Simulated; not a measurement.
The system is Ta2CN.

```xyz
4
Lattice="3.1468 0.0000 0.0000 0.0000 3.1468 0.0000 0.0000 0.0000 4.4577" Properties=species:S:1:pos:R:3 pbc="T T T"
Ta    1.5734    1.5734    2.2288
Ta    0.0000    0.0000    0.0000
N     1.5734    1.5734    0.0000
C     0.0000    0.0000    2.2288
```

The cell comes from a database or a generator and needn't be the stable form of this composition.

```yaml
Program: an electronic-structure code
Task: relaxation of cell and atoms
Functional: PBEsol
Dispersion: D3(BJ)
Potentials_or_basis: built-in PAW
Cutoff: "420 eV (not typed: the program's choice for these potentials)"
k_mesh: 8 × 8 × 6
Occupations: fermi-dirac, width 0.05 eV
Spin: no spin polarisation
```

At the start: volume 11.04 Å³/atom.

Question: Where does the relaxation end?

Answer: It ends after 7 steps and the volume is 10.49 Å³/atom (-5.0 %); space group P4/mmm (No. 123, to 0.05 Å).

The path:
| step | energy change (eV) | largest force (eV/Å) | volume (Å³) |
| --- | --- | --- | --- |
| 1 | 0.0000 | 0.0000 | 44.14 |
| 2 | -0.0822 | 0.0000 | 40.70 |
| 3 | -0.1245 | 0.0000 | 42.07 |
| 4 | -0.1250 | 0.0000 | 41.96 |
| 5 | -0.1206 | 0.0000 | 41.96 |
| 6 | -0.1207 | 0.0000 | 41.94 |
| 7 | -0.1206 | 0.0000 | 41.94 |

Final structure:
```
Ta N C
1.0
     3.09446    0.00000    0.00000
     0.00000    3.09446    0.00000
     0.00000    0.00000    4.38027
Ta N C
2 1 1
Direct
  0.50000 0.50000 0.50000
  0.00000 0.00000 0.00000
  0.50000 0.50000 0.00000
  0.00000 0.00000 0.50000
```

Caveat: the plane-wave basis is chosen anew once the cell has moved, so the energies of steps on either side of that aren't comparable; the pressure holds a Pulay correction of +0.4 GPa for the finite cutoff; pairwise dispersion overbinds metals, which lowers pressure and volume; the PAW data sets come from PBE, with cores solved anew for the run's functional, which leaves a small shift of forces and pressure.

Run time: the PBEsol+D3(BJ) cell relaxation behind this (4 atoms in its input) took 43 s of wall time on 2 threads of Intel Xeon at 2.5 GHz (Skylake/Cascade Lake), with a peak memory of 0.4 GiB. The command was `dft run input.yaml --threads 2 --pin off --max-ram 5632MiB --backend cpu --events-out ev --progress --plain --runs-dir out`. The host was shared with other jobs. The program was a development build.
